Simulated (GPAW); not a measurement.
# Os (P6_3/mmc) in GPAW: relaxation of cell and atoms with LDA

Aim: the relaxation of cell and atoms of Os with LDA.

Everything below comes from runs of GPAW 26.7.0. Logs are shortened: lines on timing, memory, paths and dates and some standing lists are left out, and cuts for length are marked. The log counts tension as positive stress, the text compression.

### 1 The structure

The structure is hexagonal, space group P6_3/mmc (No. 194). The conventional cell has a = 2.734 Å, b = 2.734 Å, c = 4.320 Å, α = 90.00°, β = 90.00°, γ = 120.00°. Os (site symmetry -6m2) has 12 Os at 2.68 to 2.73 Å as nearest neighbours.

### 2 Relaxation of cell and atoms, LDA

The input, run.py:

```python
from ase.filters import FrechetCellFilter
from ase.io import read, write
from ase.optimize import LBFGS
from gpaw import GPAW, PW

atoms = read('POSCAR')

calc = GPAW(mode=PW(600),
            xc='LDA',
            kpts={'size': (11, 11, 6), 'gamma': True},
            occupations={'name': 'fermi-dirac', 'width': 0.05},
            nbands=27,
            convergence={'density': 1e-05, 'forces': 0.0001},
            maxiter=150,
            txt='gpaw.txt')
atoms.calc = calc
opt = LBFGS(FrechetCellFilter(atoms), trajectory='relax.traj', logfile='-')
done = opt.run(fmax=0.02, steps=60)
calc.write('gs.gpw')
write('result.traj', atoms)
print('Converged:', done)
print('Cell:', atoms.cell.cellpar().round(4))
print('Volume:', round(atoms.get_volume(), 4))
print(atoms.get_scaled_positions().round(5))
```

The input, POSCAR:

```
Os
1.0
    2.7341000000      0.0000000000      0.0000000000
   -1.3670500000      2.3678000565      0.0000000000
    0.0000000000      0.0000000000      4.3197000000
Os
2
Direct
    0.6666666667      0.3333333333      0.7500000000
    0.3333333333      0.6666666667      0.2500000000
```

Potentials or basis: the program's PAW data sets (release 1.2.1) made for this functional, pw.

Started as:

```bash
$ OMP_NUM_THREADS=1 python run.py
```

gpaw.txt:

```text
__  _  _
 | _ |_)|_||  |
 |__||  | ||/\| - 26.7.0

Input parameters:
  mode=PW(ecut=600.0),
  convergence={'density': 1e-05, 'forces': 0.0001},
  kpts=MonkhorstPack(size=(11, 11, 6), gamma=True),
  maxiter=150,
  nbands=27,
  occupations=Occupations(name='fermi-dirac', width=0.05),
  xc=XC(name='LDA')

Diagonalizing LCAO Hamiltonian
Converting LCAO to pw mode

          Os

        Os

Atoms  # Å, Bohr magnetons
|   | symbol |         x |        y |        z |    initial magnetic moments |
|---|--------|-----------|----------|----------|-----------------------------|
| 0 |     Os |  1.367050 | 0.789267 | 3.239775 | ( 0.0000,  0.0000,  0.0000) |
| 1 |     Os | -0.000000 | 1.578533 | 1.079925 | ( 0.0000,  0.0000,  0.0000) |

Unit cell  # Å
| periodic |         x |        y |        z |  lengths |     angles |
|----------|-----------|----------|----------|----------|------------|
|      yes |  2.734100 | 0.000000 | 0.000000 | 2.734100 |  90.000000 |
|      yes | -1.367050 | 2.367800 | 0.000000 | 2.734100 |  90.000000 |
|      yes |  0.000000 | 0.000000 | 4.319700 | 4.319700 | 120.000000 |

Number of symmetries: 12
Symmetry operations  # r_c * U_cc + t_c -> r_c
|    | kind |            matrix            |
|----|------|------------------------------|
|  0 |  σ   |  1, 1, 0,  0,-1, 0,  0, 0, 1 |
|  1 |  S6  |  1, 1, 0, -1, 0, 0,  0, 0,-1 |
|  2 |  E   |  1, 0, 0,  0, 1, 0,  0, 0, 1 |
|  3 |  C2  |  1, 0, 0, -1,-1, 0,  0, 0,-1 |
|  4 |  C2  |  0, 1, 0,  1, 0, 0,  0, 0,-1 |
|  5 |  C3  |  0, 1, 0, -1,-1, 0,  0, 0, 1 |
|  6 |  S6  |  0,-1, 0,  1, 1, 0,  0, 0,-1 |
|  7 |  σ   |  0,-1, 0, -1, 0, 0,  0, 0, 1 |
|  8 |  σ   | -1, 0, 0,  1, 1, 0,  0, 0, 1 |
|  9 |  i   | -1, 0, 0,  0,-1, 0,  0, 0,-1 |
| 10 |  C3  | -1,-1, 0,  1, 0, 0,  0, 0, 1 |
| 11 |  C2  | -1,-1, 0,  0, 1, 0,  0, 0,-1 |
[... 110 lines left out ...]
SCF iterations
|iter     | |      energy | eigst |  dens |force |
|---------|-|-------------|-------|-------|------|
|iter:   1| |  -25.880142 | +0.18 |       |      |
|iter:   2| |  -25.788679 | -2.46 | -1.26 |      |
|iter:   3| |  -25.369057 | -2.08 | -1.30 |      |
|iter:   4| |  -25.370896 | -3.27 | -2.06 |      |
|iter:   5| |  -25.374656c| -3.24 | -2.37 |      |
|iter:   6| |  -25.374672c| -5.42 | -3.42 |      |
|iter:   7| |  -25.374672c| -6.21 | -3.85 |      |
|iter:   8| |  -25.374672c| -7.45c| -4.33 |      |
|iter:   9| |  -25.374672c| -8.10c| -4.84 |      |
|iter:  10| |  -25.374672c| -9.16c| -5.71c|      |
|iter:  11| |  -25.374672c|-10.20c| -6.49c|-5.92c|

Converged in 11 steps
Energy contributions relative to reference atoms: (reference = -937314.302901)

Energy contributions:
  Kinetic:           3.910305
  Coulomb:          -5.714794
  Zero:             -0.473415
  External:          0.000000
  Xc:              -23.090161
  Entropy:          -0.013213
  Spinorbit:         0.000000
  ----------------------------
  Free energy:     -25.381278
  Extrapolated:    -25.374672

dipole moment: (0.000000, 0.000000, 0.000001)  # |e|*Ang

Fermi level: 15.391
Eigenvalues  # (at kpt = [0.000, 0.000, 0.000])
| band index |      eig [eV] | occ [0-2] |
|------------|---------------|-----------|
|          0 |       -31.236 |     2.000 |
|        ... |               |           |
|          7 |         7.698 |     2.000 |
|          8 |        12.390 |     2.000 |
|          9 |        12.390 |     2.000 |
|         10 |        12.633 |     2.000 |
|         11 |        13.227 |     2.000 |
|         12 |        13.227 |     2.000 |
[... 8 lines left out ...]
|         21 |        32.897 |     0.000 |
|         22 |        37.088 |     0.000 |
|        ... |               |           |
|         26 |        38.627 |     0.000 |

No gap
No difference between direct/indirect transitions

Stress tensor  # eV/Ang^3
|        x |         y |         z |
|----------|-----------|-----------|
| 0.076518 |  0.000000 |  0.000000 |
| 0.000000 |  0.076518 | -0.000000 |
| 0.000000 | -0.000000 |  0.082108 |

Forces  # eV/Ang
|        x |        y |        z |
|----------|----------|----------|
| -0.00000 | -0.00000 |  0.00000 |  # Os   0
|  0.00000 |  0.00000 | -0.00000 |  # Os   1

Interpolating wave functions to new cell

          Os

        Os

Atoms  # Å, Bohr magnetons
|   | symbol |         x |        y |        z |    initial magnetic moments |
|---|--------|-----------|----------|----------|-----------------------------|
| 0 |     Os |  1.356643 | 0.783258 | 3.213316 | ( 0.0000,  0.0000,  0.0000) |
| 1 |     Os | -0.000000 | 1.566516 | 1.071105 | ( 0.0000,  0.0000,  0.0000) |

Unit cell  # Å
| periodic |         x |         y |         z |  lengths |     angles |
|----------|-----------|-----------|-----------|----------|------------|
|      yes |  2.713285 | -0.000000 | -0.000000 | 2.713285 |  90.000000 |
|      yes | -1.356643 |  2.349774 |  0.000000 | 2.713285 |  90.000000 |
|      yes | -0.000000 |  0.000000 |  4.284421 | 4.284421 | 120.000000 |

Number of symmetries: 12
Symmetry operations  # r_c * U_cc + t_c -> r_c
|    | kind |            matrix            |
|----|------|------------------------------|
|  0 |  σ   |  1, 1, 0,  0,-1, 0,  0, 0, 1 |
|  1 |  S6  |  1, 1, 0, -1, 0, 0,  0, 0,-1 |
|  2 |  E   |  1, 0, 0,  0, 1, 0,  0, 0, 1 |
|  3 |  C2  |  1, 0, 0, -1,-1, 0,  0, 0,-1 |
|  4 |  C2  |  0, 1, 0,  1, 0, 0,  0, 0,-1 |
|  5 |  C3  |  0, 1, 0, -1,-1, 0,  0, 0, 1 |
|  6 |  S6  |  0,-1, 0,  1, 1, 0,  0, 0,-1 |
|  7 |  σ   |  0,-1, 0, -1, 0, 0,  0, 0, 1 |
|  8 |  σ   | -1, 0, 0,  1, 1, 0,  0, 0, 1 |
|  9 |  i   | -1, 0, 0,  0,-1, 0,  0, 0,-1 |
| 10 |  C3  | -1,-1, 0,  1, 0, 0,  0, 0, 1 |
| 11 |  C2  | -1,-1, 0,  0, 1, 0,  0, 0,-1 |
[... 146 lines left out ...]
|          7 |         7.976 |     2.000 |
|          8 |        12.778 |     2.000 |
|          9 |        12.778 |     2.000 |
|         10 |        13.041 |     2.000 |
|         11 |        13.650 |     2.000 |
|         12 |        13.650 |     2.000 |
[... 8 lines left out ...]
|         21 |        33.505 |     0.000 |
|         22 |        37.924 |     0.000 |
|        ... |               |           |
|         26 |        39.284 |     0.000 |

No gap
No difference between direct/indirect transitions

Stress tensor  # eV/Ang^3
|         x |        y |        z |
|-----------|----------|----------|
|  0.018035 | 0.000000 | 0.000000 |
| -0.000000 | 0.018035 | 0.000000 |
|  0.000000 | 0.000000 | 0.017325 |

Forces  # eV/Ang
|        x |        y |        z |
|----------|----------|----------|
| -0.00000 |  0.00000 |  0.00001 |  # Os   0
|  0.00000 | -0.00000 | -0.00001 |  # Os   1

Interpolating wave functions to new cell

          Os

        Os

Atoms  # Å, Bohr magnetons
|   | symbol |         x |        y |        z |    initial magnetic moments |
|---|--------|-----------|----------|----------|-----------------------------|
| 0 |     Os |  1.353578 | 0.781489 | 3.206342 | ( 0.0000,  0.0000,  0.0000) |
| 1 |     Os | -0.000000 | 1.562977 | 1.068780 | ( 0.0000,  0.0000,  0.0000) |

Unit cell  # Å
| periodic |         x |        y |         z |  lengths |     angles |
|----------|-----------|----------|-----------|----------|------------|
|      yes |  2.707156 | 0.000000 | -0.000000 | 2.707156 |  90.000000 |
|      yes | -1.353578 | 2.344466 | -0.000000 | 2.707156 |  90.000000 |
|      yes | -0.000000 | 0.000000 |  4.275122 | 4.275122 | 120.000000 |

Number of symmetries: 12
Symmetry operations  # r_c * U_cc + t_c -> r_c
|    | kind |            matrix            |
|----|------|------------------------------|
|  0 |  σ   |  1, 1, 0,  0,-1, 0,  0, 0, 1 |
|  1 |  S6  |  1, 1, 0, -1, 0, 0,  0, 0,-1 |
|  2 |  E   |  1, 0, 0,  0, 1, 0,  0, 0, 1 |
|  3 |  C2  |  1, 0, 0, -1,-1, 0,  0, 0,-1 |
|  4 |  C2  |  0, 1, 0,  1, 0, 0,  0, 0,-1 |
|  5 |  C3  |  0, 1, 0, -1,-1, 0,  0, 0, 1 |
|  6 |  S6  |  0,-1, 0,  1, 1, 0,  0, 0,-1 |
|  7 |  σ   |  0,-1, 0, -1, 0, 0,  0, 0, 1 |
|  8 |  σ   | -1, 0, 0,  1, 1, 0,  0, 0, 1 |
|  9 |  i   | -1, 0, 0,  0,-1, 0,  0, 0,-1 |
| 10 |  C3  | -1,-1, 0,  1, 0, 0,  0, 0, 1 |
| 11 |  C2  | -1,-1, 0,  0, 1, 0,  0, 0,-1 |
[... 145 lines left out ...]
|          7 |         8.057 |     2.000 |
|          8 |        12.890 |     2.000 |
|          9 |        12.890 |     2.000 |
|         10 |        13.156 |     2.000 |
|         11 |        13.771 |     2.000 |
|         12 |        13.771 |     2.000 |
[... 8 lines left out ...]
|         21 |        33.679 |     0.000 |
|         22 |        38.167 |     0.000 |
|        ... |               |           |
|         26 |        39.474 |     0.000 |

No gap
No difference between direct/indirect transitions

Stress tensor  # eV/Ang^3
|         x |         y |         z |
|-----------|-----------|-----------|
| -0.000169 |  0.000000 |  0.000000 |
| -0.000000 | -0.000169 |  0.000000 |
|  0.000000 |  0.000000 | -0.001844 |

Forces  # eV/Ang
|       x |       y |        z |
|---------|---------|----------|
| 0.00000 | 0.00000 |  0.00003 |  # Os   0
| 0.00000 | 0.00000 | -0.00003 |  # Os   1

Interpolating wave functions to new cell

          Os

        Os

Atoms  # Å, Bohr magnetons
|   | symbol |         x |        y |        z |    initial magnetic moments |
|---|--------|-----------|----------|----------|-----------------------------|
| 0 |     Os |  1.353621 | 0.781513 | 3.206942 | ( 0.0000,  0.0000,  0.0000) |
| 1 |     Os | -0.000000 | 1.563027 | 1.068980 | ( 0.0000,  0.0000,  0.0000) |

Unit cell  # Å
| periodic |         x |         y |        z |  lengths |     angles |
|----------|-----------|-----------|----------|----------|------------|
|      yes |  2.707242 | -0.000000 | 0.000000 | 2.707242 |  90.000000 |
|      yes | -1.353621 |  2.344540 | 0.000000 | 2.707242 |  90.000000 |
|      yes | -0.000000 |  0.000000 | 4.275922 | 4.275922 | 120.000000 |

Number of symmetries: 12
Symmetry operations  # r_c * U_cc + t_c -> r_c
|    | kind |            matrix            |
|----|------|------------------------------|
|  0 |  σ   |  1, 1, 0,  0,-1, 0,  0, 0, 1 |
|  1 |  S6  |  1, 1, 0, -1, 0, 0,  0, 0,-1 |
|  2 |  E   |  1, 0, 0,  0, 1, 0,  0, 0, 1 |
|  3 |  C2  |  1, 0, 0, -1,-1, 0,  0, 0,-1 |
|  4 |  C2  |  0, 1, 0,  1, 0, 0,  0, 0,-1 |
|  5 |  C3  |  0, 1, 0, -1,-1, 0,  0, 0, 1 |
|  6 |  S6  |  0,-1, 0,  1, 1, 0,  0, 0,-1 |
|  7 |  σ   |  0,-1, 0, -1, 0, 0,  0, 0, 1 |
|  8 |  σ   | -1, 0, 0,  1, 1, 0,  0, 0, 1 |
|  9 |  i   | -1, 0, 0,  0,-1, 0,  0, 0,-1 |
| 10 |  C3  | -1,-1, 0,  1, 0, 0,  0, 0, 1 |
| 11 |  C2  | -1,-1, 0,  0, 1, 0,  0, 0,-1 |
[... 144 lines left out ...]
|          7 |         8.054 |     2.000 |
|          8 |        12.887 |     2.000 |
|          9 |        12.887 |     2.000 |
|         10 |        13.149 |     2.000 |
|         11 |        13.766 |     2.000 |
|         12 |        13.766 |     2.000 |
[... 8 lines left out ...]
|         21 |        33.671 |     0.000 |
|         22 |        38.159 |     0.000 |
|        ... |               |           |
|         26 |        39.467 |     0.000 |

No gap
No difference between direct/indirect transitions

Stress tensor  # eV/Ang^3
|        x |         y |         z |
|----------|-----------|-----------|
| 0.000331 |  0.000000 |  0.000000 |
| 0.000000 |  0.000331 | -0.000000 |
| 0.000000 | -0.000000 | -0.000678 |

Forces  # eV/Ang
|       x |        y |        z |
|---------|----------|----------|
| 0.00000 |  0.00000 | -0.00001 |  # Os   0
| 0.00000 | -0.00000 |  0.00001 |  # Os   1

# Writing to gs.gpw (mode='')
```

Wall time 1.9 min (1 thread of Arm Neoverse V1, shared host); peak memory 0.25 GiB.

What came out:

* Free energy: -25.4143 eV
* Relaxed volume: 13.57 Å³/atom
* Relaxed cell: a = 2.707 Å, b = 2.707 Å, c = 4.276 Å, α = 90.00°, β = 90.00°, γ = 120.00°
* Space group after relaxing (to 0.05 Å): P6_3/mmc (No. 194)
* Energy gained by relaxing: 16.7 meV/atom
* Ionic steps: 4
* Pressure after relaxing: 0.0 GPa
* Band gap on the k mesh: none (metal or under the smearing width)

Stress tensor (GPa, compression positive):
```
-0.05  0.00  0.00
 0.00 -0.05  0.00
 0.00  0.00  0.11
```

Step by step:
```
step  energy change (eV)  largest force (eV/Å)  pressure (GPa)  volume (Å³)
   1              0.0000                0.0000          -12.56        27.96
   2             -0.0317                0.0000           -2.85        27.32
   3             -0.0333                0.0000            0.12        27.13
   4             -0.0333                0.0000            0.00        27.14
```

Final structure:
```cif
data_structure
_symmetry_space_group_name_H-M 'P 1'
_symmetry_Int_Tables_number 1
_cell_length_a 2.7072
_cell_length_b 2.7072
_cell_length_c 4.2759
_cell_angle_alpha 90.000
_cell_angle_beta 90.000
_cell_angle_gamma 120.000
_cell_volume 27.14
loop_
_atom_site_label
_atom_site_type_symbol
_atom_site_fract_x
_atom_site_fract_y
_atom_site_fract_z
_atom_site_occupancy
Os1 Os 0.66667 0.33333 0.75000 1
Os2 Os 0.33333 0.66667 0.25000 1
```

Levels at points of the mesh, in eV from the Fermi level:
```csv
k point,band 12,band 13,band 14,band 15,band 16,band 17
"(0.00, 0.00, 0.00)",-2.26,-2.26,-1.58,-1.58,0.16,1.82
"(0.00, 0.00, 0.50)",-3.34,-3.34,-3.34,1.01,1.01,1.01
```

Caveat: the real-space grid changes only in steps as the cell moves. LDA usually gives volumes a few per cent too small.
